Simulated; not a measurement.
## TePd under changes of volume

One of the cells (21.171 Å³/atom); the others are scaled copies at fixed shape and fractional positions:

```xyz
4
Lattice="4.1521 0.0000 0.0000 -2.0760 3.5958 0.0000 0.0000 0.0000 5.6719" Properties=species:S:1:pos:R:3 pbc="T T T"
Te    2.0761    1.1986    4.2539
Te    0.0000    2.3972    1.4180
Pd    0.0000    0.0000    2.8359
Pd    0.0000    0.0000    0.0000
```

```yaml
Program: an electronic-structure code
Functional: LDA
Potentials_or_basis: all-electron LAPW, scalar-relativistic
Cutoff: 237 eV (chosen from the basis error)
Basis_error_allowed: 0.002 eV/atom
k_mesh: 7 × 7 × 5
Occupations: fermi-dirac, width 0.05 eV
Spin: no spin polarisation
```

| volume (Å³/atom) | energy over the lowest point (meV/atom) | pressure (GPa) |
| --- | --- | --- |
| 19.900 | ? | ? |
| 20.324 | 0.43 | 1.5 |
| 20.747 | 0.00 | -1.1 |
| 21.171 | 6.07 | -3.4 |
| 21.594 | 17.85 | -5.4 |
| 22.018 | 34.68 | -7.2 |
| 22.441 | 55.94 | -8.8 |

**Question.** What does the run at 19.900 Å³/atom give?

**Answer.** Energy over the lowest point 8.21 meV/atom; pressure 4.5 GPa.

Worked out: A Birch-Murnaghan fit of order 3 (a polynomial in V^(-2/3)) to the other rows has its minimum at 20.56 Å³/atom with B0 = V·E''(V) = 126 GPa and B' = 5.1 at fixed shape and positions, which overstates the stiffness. It gives 8.22 meV/atom at 19.900 Å³/atom, against the run's 8.21, and -dE/dV = 4.5 GPa, against 4.5.

Energies are extrapolated to zero smearing.

The runs don't all hold the same shells in valence.

Timing: 7 timed runs behind this (LDA single point; inputs of 4 atoms) took 13 to 15 s of wall time each (median 13 s), on 2 threads of Arm Neoverse V1. Launch command: `dft run input.yaml --threads 2 --pin off --max-ram 6144MiB --backend cpu --events-out ev --progress --plain --runs-dir out`. The hosts were shared with other jobs. The program was a development build.
